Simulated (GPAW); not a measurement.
# SnS2 (Berndtite-2T) (P-3m1) in GPAW: a series of runs

One crystal, SnS2 (Berndtite-2T), is run at these levels: PBE0, M06-L, RPBE+D3; tasks: single point, relaxation of cell and atoms.

Everything below comes from runs of GPAW 26.7.0. Logs are shortened: lines on timing, memory, paths and dates and some standing lists are left out, and cuts for length are marked. The log counts tension as positive stress, the text compression.

## 1. Starting point

Symmetry: P-3m1, No. 164, trigonal system. Conventional cell: a = 3.639 Å, b = 3.639 Å, c = 5.868 Å, α = 90.00°, β = 90.00°, γ = 120.00°. Sn (site symmetry -3m) has 6 S at 2.56 Å as nearest neighbours. S (site symmetry 3m) is surrounded by 3 Sn at 2.56 Å.

## 2. Single point, PBE0

The input, run.py:

```python
from ase.dft.bandgap import bandgap
from ase.io import write
from ase.spacegroup import crystal
from gpaw import GPAW, PW

# Sn 1a
# S 2d
atoms = crystal(['Sn', 'S'],
                basis=[[0.0, 0.0, 0.0],
                       [0.6666666667, 0.3333333333, 0.75]],
                spacegroup=164, setting=1,  # P-3m1
                cellpar=[3.639, 3.639, 5.868, 90.0, 90.0, 120.0],
                primitive_cell=True)

calc = GPAW(mode=PW(450),
            xc='PBE0',
            kpts={'size': (4, 4, 2), 'gamma': True},
            occupations={'name': 'fermi-dirac', 'width': 0.05},
            nbands=19,
            convergence={'density': 1e-05, 'energy': 1e-05},
            maxiter=60,
            txt='gpaw.txt')
atoms.calc = calc
energy = atoms.get_potential_energy()
forces = atoms.get_forces()
calc.write('gs.gpw')
write('result.traj', atoms)
print(f'Energy: {energy:.6f} eV')
print('Forces (eV/A):')
print(forces.round(4))
print('Fermi level:', round(calc.get_fermi_level(), 4), 'eV')
print(f'Gap: {bandgap(calc)[0]:.4f} eV, direct: {bandgap(calc, direct=True)[0]:.4f} eV')
```

Potentials or basis: GPAW PAW data sets (gpaw-data 1.2.1), pw.

Command:

```console
$ OMP_NUM_THREADS=1 python run.py
```

gpaw.txt:

```text
__  _  _
 | _ |_)|_||  |
 |__||  | ||/\| - 26.7.0

Input parameters:
  mode=PW(ecut=450.00000000000006),
  convergence={'density': 1e-05, 'energy': 1e-05},
  kpts=MonkhorstPack(size=(4, 4, 2), gamma=True),
  maxiter=60,
  nbands=19,
  occupations=Occupations(name='fermi-dirac', width=0.05),
  xc=XC(name='PBE0')

Diagonalizing LCAO Hamiltonian
Converting LCAO to pw mode

            S

         S

       Sn

Atoms  # Å, Bohr magnetons
|   | symbol |         x |        y |        z |    initial magnetic moments |
|---|--------|-----------|----------|----------|-----------------------------|
| 0 |     Sn |  0.000000 | 0.000000 | 0.000000 | ( 0.0000,  0.0000,  0.0000) |
| 1 |      S |  1.819500 | 1.050489 | 4.401000 | ( 0.0000,  0.0000,  0.0000) |
| 2 |      S | -0.000000 | 2.100978 | 1.467000 | ( 0.0000,  0.0000,  0.0000) |

Unit cell  # Å
| periodic |         x |        y |        z |  lengths |     angles |
|----------|-----------|----------|----------|----------|------------|
|      yes |  3.639000 | 0.000000 | 0.000000 | 3.639000 |  90.000000 |
|      yes | -1.819500 | 3.151466 | 0.000000 | 3.639000 |  90.000000 |
|      yes |  0.000000 | 0.000000 | 5.868000 | 5.868000 | 120.000000 |

Number of symmetries: 12
Symmetry operations  # r_c * U_cc + t_c -> r_c
|    | kind |            matrix            |
|----|------|------------------------------|
|  0 |  σ   |  1, 1, 0,  0,-1, 0,  0, 0, 1 |
|  1 |  S6  |  1, 1, 0, -1, 0, 0,  0, 0,-1 |
|  2 |  E   |  1, 0, 0,  0, 1, 0,  0, 0, 1 |
|  3 |  C2  |  1, 0, 0, -1,-1, 0,  0, 0,-1 |
|  4 |  C2  |  0, 1, 0,  1, 0, 0,  0, 0,-1 |
|  5 |  C3  |  0, 1, 0, -1,-1, 0,  0, 0, 1 |
|  6 |  S6  |  0,-1, 0,  1, 1, 0,  0, 0,-1 |
|  7 |  σ   |  0,-1, 0, -1, 0, 0,  0, 0, 1 |
|  8 |  σ   | -1, 0, 0,  1, 1, 0,  0, 0, 1 |
|  9 |  i   | -1, 0, 0,  0,-1, 0,  0, 0,-1 |
| 10 |  C3  | -1,-1, 0,  1, 0, 0,  0, 0, 1 |
| 11 |  C2  | -1,-1, 0,  0, 1, 0,  0, 0,-1 |

BZ-sampling:
  Number of BZ points: 32
  Number of IBZ points: 8

  Monkhorst-Pack size: [4, 4, 2]
  Monkhorst-Pack shift: [0.125, 0.125, 0.25]

K-points  # in reciprocal-cell coordinates
|   |                                coordinates |     weight |
|---|--------------------------------------------|------------|
| 0 | (  0.00000000,   0.00000000,   0.00000000) | 0.03125000 |
| 1 | (  0.00000000,   0.00000000,   0.50000000) | 0.03125000 |
| 2 | (  0.25000000,   0.00000000,   0.00000000) | 0.18750000 |
| 3 | (  0.25000000,   0.00000000,   0.50000000) | 0.18750000 |
| 4 | (  0.50000000,   0.25000000,   0.00000000) | 0.18750000 |
| 5 | (  0.50000000,   0.25000000,   0.50000000) | 0.18750000 |
| 6 | (  0.50000000,   0.50000000,   0.00000000) | 0.09375000 |
| 7 | (  0.50000000,   0.50000000,   0.50000000) | 0.09375000 |

Plane wave coefficients: 1466
Cutoff: 450.00000000000006 eV

Spin-components: 1 (collinear spins)
Bands:           19
Projectors:      16
Spin-degeneracy: 2
Datatype:        complex128

Parallelization:
  kpt:    1
  domain: 1
  band:   1

Density:
  Valence electrons: 26.0
  Components: 1
  Grid points: [18 18 30]
  Charge: 0.0  # |e|

Potential:
  Grid points: [18 18 30]

species:
  Sn:
    name:    Tin
    Z:       50.0
    valence: 14
    core:    36
    charge:  0.0  # [|e|]
    compensation charges:
      type: gauss
      rc: 0.38  # [Å]
      lmax: 2
    cutoffs:
      filter: 2.23  # [Å]
      core: 2.35  # [Å]
    projectors
    | kind |    occ | energy [eV] | rcut [Å] |
    |------|--------|-------------|----------|
    |   5s |  2.000 |     -10.538 |    1.201 |
    |   5p |  2.000 |      -3.696 |    1.270 |
    |   4d | 10.000 |     -25.845 |    1.185 |
    |    s |        |      16.674 |    1.201 |
    |    p |        |      23.515 |    1.270 |
    |    d |        |       1.367 |    1.185 |

    Using partial waves for Sn as LCAO basis

  S:
    name:    Sulfur
    Z:       16.0
    valence: 6
    core:    10
    charge:  0.0  # [|e|]
    compensation charges:
      type: gauss
      rc: 0.24  # [Å]
      lmax: 2
    cutoffs:
      filter: 1.77  # [Å]
      core: 1.66  # [Å]
    projectors
    | kind |    occ | energy [eV] | rcut [Å] |
    |------|--------|-------------|----------|
    |   3s |  2.000 |     -17.254 |    0.974 |
    |   3p |  4.000 |      -7.008 |    0.979 |
    |    s |        |       9.957 |    0.974 |
    |    p |        |      20.203 |    0.979 |
    |    d |        |       0.000 |    0.900 |

    Using partial waves for S as LCAO basis

Reference energy: -189725.933102  # eV

eigensolver:
  PPCG
  Converge bands: occupied
  niter=2

density mixing:
  MSR1-Mixer
  Pratt-step length: 0.05
  Maximum mixing coefficient: 0.75
  Old densities: 10
  SVD Regularization: 0.005
  Good broyden scale: 1.0
  Trust region scale: 1.0
  Backstep threshold: 4.0
  History deletion threshold: 6.0
  Fourier metric: weight=20.0, sigma=0.015

occupation numbers:
  Fermi-Dirac:
    width: 0.0500  # eV

poisson solver:
  ecut: 3600.0000000000005  # eV

xc functional:
  name: HYB_GGA_XC_PBEH with 2 nearest neighbor stencil

convergence criteria:
- Maximum integral of absolute [dens]ity change: 1e-05 electrons / valence electron
- Maximum [total energy] change in last 3 cyles: 1e-05 eV / valence electron
- Maximum integral of absolute [eigenst]ate change: 4e-08 eV^2 / valence electron
maximum number of iterations: 60

IBZ(<points: 8, symmetries: 12>)
Occupied bands: 13
SCF iterations
|iter     | |      energy | eigst |  dens |
|---------|-|-------------|-------|-------|
|iter:   1| |-1465.593261 | +0.09 |       |
|iter:   2| |  -18.391401 | -0.83 | -0.86 |
|iter:   3| |  -18.380718 | -1.65 | -1.08 |
|iter:   4| |  -18.201110 | -1.97 | -1.21 |
|iter:   5| |  -18.187250 | -2.26 | -1.41 |
|iter:   6| |  -18.170038 | -2.78 | -1.66 |
|iter:   7| |  -18.169456 | -3.99 | -2.19 |
|iter:   8| |  -18.169507 | -4.26 | -2.63 |
|iter:   9| |  -18.169442c| -5.43 | -2.97 |
|iter:  10| |  -18.169419c| -5.91 | -3.09 |
|iter:  11| |  -18.169399c| -6.07 | -3.21 |
|iter:  12| |  -18.169338c| -5.92 | -3.27 |
|iter:  13| |  -18.169336c| -6.23 | -3.70 |
|iter:  14| |  -18.169336c| -7.62c| -4.50 |
|iter:  15| |  -18.169336c| -8.50c| -4.85 |
|iter:  16| |  -18.169336c| -8.93c| -5.14c|

Converged in 16 steps
Energy contributions relative to reference atoms: (reference = -189725.933102)

Energy contributions:
  Kinetic:          22.636224
  Coulomb:         -19.577509
  Zero:             -0.182383
  External:          0.000000
  Xc:             1427.990703
  Entropy:          -0.000000
  Spinorbit:         0.000000
  Hybrid_Xc_Cc:     -1327.158449
  Hybrid_Xc_Vc:       -51.961572
  Hybrid_Xc_Vv:       -69.916349
  ----------------------------
  Free energy:     -18.169336
  Extrapolated:    -18.169336

dipole moment: (-5.986542, -10.368994, -19.306967)  # |e|*Ang

Fermi level: 4.828
Eigenvalues  # (at kpt = [0.000, 0.000, 0.000])
| band index |      eig [eV] | occ [0-2] |
|------------|---------------|-----------|
|          0 |       -19.173 |     2.000 |
|        ... |               |           |
|          5 |       -11.501 |     2.000 |
|          6 |        -9.246 |     2.000 |
|          7 |        -2.395 |     2.000 |
|          8 |         3.089 |     2.000 |
|          9 |         3.089 |     2.000 |
|         10 |         3.429 |     2.000 |
|         11 |         3.429 |     2.000 |
|         12 |         3.765 |     2.000 |
|         13 |         7.450 |     0.000 |
|         14 |         9.123 |     0.000 |
|         15 |        11.082 |     0.000 |
|         16 |        11.082 |     0.000 |
|         17 |        14.600 |     0.000 |
|         18 |        15.226 |     0.000 |

Gap: 3.121 eV
Transition (v -> c):
  (s=0, k=0, n=12, [0.00, 0.00, 0.00]) -> (s=0, k=7, n=13, [0.50, 0.50, 0.50])
Direct/indirect transitions are different
Direct gap: 3.580 eV
Transition at: (s=0, k=6, n=12, [0.50, 0.50, 0.00])

Forces  # eV/Ang
|        x |        y |        z |
|----------|----------|----------|
|  0.00000 | -0.00000 |  0.00000 |  # Sn   0
|  0.00000 |  0.00000 |  0.30576 |  # S    1
| -0.00000 |  0.00000 | -0.30576 |  # S    2

# Writing to gs.gpw (mode='')
```

stdout:

```text
Energy: -18.169336 eV
Forces (eV/A):
[[ 0.     -0.      0.    ]
 [ 0.      0.      0.3058]
 [-0.      0.     -0.3058]]
Fermi level: 4.8281 eV
Gap: 3.1212 eV, direct: 3.5802 eV
```

It took 30 min on 1 thread of AMD EPYC 7B13 (Zen 3), shared host; peak memory 0.28 GiB.

What came out:

| Property | Result |
| --- | --- |
| Free energy | -18.1693 eV |
| Largest force | 0.306 eV/Å |
| Band gap on the k mesh | 3.12 eV, indirect (least direct gap 3.58 eV) |

Forces in eV/Å, atoms in the order of the input:
```
Sn   0.000  0.000  0.000
S    0.000  0.000  0.306
S    0.000  0.000 -0.306
```

Levels at points of the mesh, in eV from the valence-band top:
```
           k point  band 10  band 11  band 12  band 13  band 14  band 15
(0.00, 0.00, 0.00)    -0.68    -0.34    -0.34     0.00     3.68     5.36
(0.00, 0.00, 0.50)    -0.78    -0.78    -0.19    -0.19     4.91     5.45
(0.50, 0.50, 0.00)    -3.04    -2.79    -1.07    -0.26     3.32     6.24
(0.50, 0.50, 0.50)    -2.61    -1.98    -0.79    -0.65     3.12     6.44
```

Caveat: the k mesh is coarse (spacing up to 0.54 Å⁻¹), so the values aren't converged, least of all with exact exchange; exact exchange converges slowly with the k mesh, and this mesh is small; the PAW data sets were made with another functional, which shifts forces and pressure a little; spin-orbit coupling is left out, which moves the levels of the heavy elements. A k mesh can miss the band edges.

(Part 1 of 3 ends here.)
